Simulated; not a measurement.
Two runs on Pb

The cell comes from COD entry 1537623, which wasn't checked; take it as a given geometry. The listed cell was then made from it by scaling, straining or moving an atom.

First run: DFT, r2SCAN, all-electron LAPW, scalar-relativistic.

Command: `dft run input.yaml --threads 1 --pin off --max-ram 2048MiB --backend cpu --events-out ev --progress --plain --runs-dir out` The run took 3.3 min on 1 thread of Arm Neoverse V2 (shared host).

```yaml
crystal:
  lattice:
    - [3.48, 0.0, 0.0]
    - [-1.74, 3.0137684052, 0.0]
    - [0.0, 0.0, 5.59]
  atoms:
    - { symbol: Pb, position: [0.3412285433, 0.6409937167, 0.25088741] }
    - { symbol: Pb, position: [0.6583243567, 0.3297717233, 0.77050213] }
kpoints:
  mp_grid: { grid: [7, 7, 4] }
scf:
  occupations: { method: fermi_dirac, width: 0.05 }
hamiltonian:
  xc: r2scan
  pseudopotentials: { kind: all_electron, lapw: { basis_error: 0.001 } }
output:
  forces: true
  stress: true
relax:
  f_tol: 0.01
  max_steps: 80
  cell: {}
```

Result: converged; relaxed volume 30.847 Å³/atom; 48 SCF iterations in all.

Spin–orbit coupling is left out, though it moves levels of the heavy atoms by tenths of an eV or more.

The input is then changed:

```diff
@@ -12,6 +12,7 @@
   occupations: { method: fermi_dirac, width: 0.05 }
 hamiltonian:
-  xc: r2scan
+  xc: pbe
   pseudopotentials: { kind: all_electron, lapw: { basis_error: 0.001 } }
+  dispersion: d3bj
 output:
   forces: true
```

**Question.** What does the second run give?

**Answer.** It converged; relaxed volume 30.171 Å³/atom; 26 SCF iterations in all.
